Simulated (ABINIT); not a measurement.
YSi:

```
Y Si
1.0
     2.14330   -5.28377    0.00000
     2.14330    5.28377    0.00000
     0.00000    0.00000    3.83365
Y Si
2 2
Direct
  0.85937 0.14063 0.25000
  0.14063 0.85937 0.75000
  0.57552 0.42448 0.25000
  0.42448 0.57552 0.75000
```

The cell is a database's computed one.

Program: ABINIT 10.8.3 (patched build). Alike in all runs: potentials or basis JTH PAW PBE v2.0; no spin polarisation; cell as given; cutoff (eV) 435; smearing fermi-dirac 0.05 eV.

Order these runs on this cell by their pressure, lowest first.
A. level PW91; k mesh 7 × 7 × 7
B. level RPBE; k mesh 7 × 7 × 7
C. level PBEsol; k mesh 6 × 6 × 6
D. level BLYP; k mesh 7 × 7 × 7

C (-2.7 GPa), A (-0.1 GPa), B (1.8 GPa), D (3.4 GPa).

Caveats: the PAW data sets were made with another functional, which shifts forces and pressure a little.

Runs at the PBE level aren't shown here.

Wall-clock times with 4 atoms in the input: PBEsol single point, 1.9 min; RPBE band structure, 7.5 min; PW91 band structure, 8.6 min; BLYP band structure, 9.2 min. They ran on one thread of Arm Neoverse V1. Each time covers all that its run computed. The hosts were shared with other jobs.
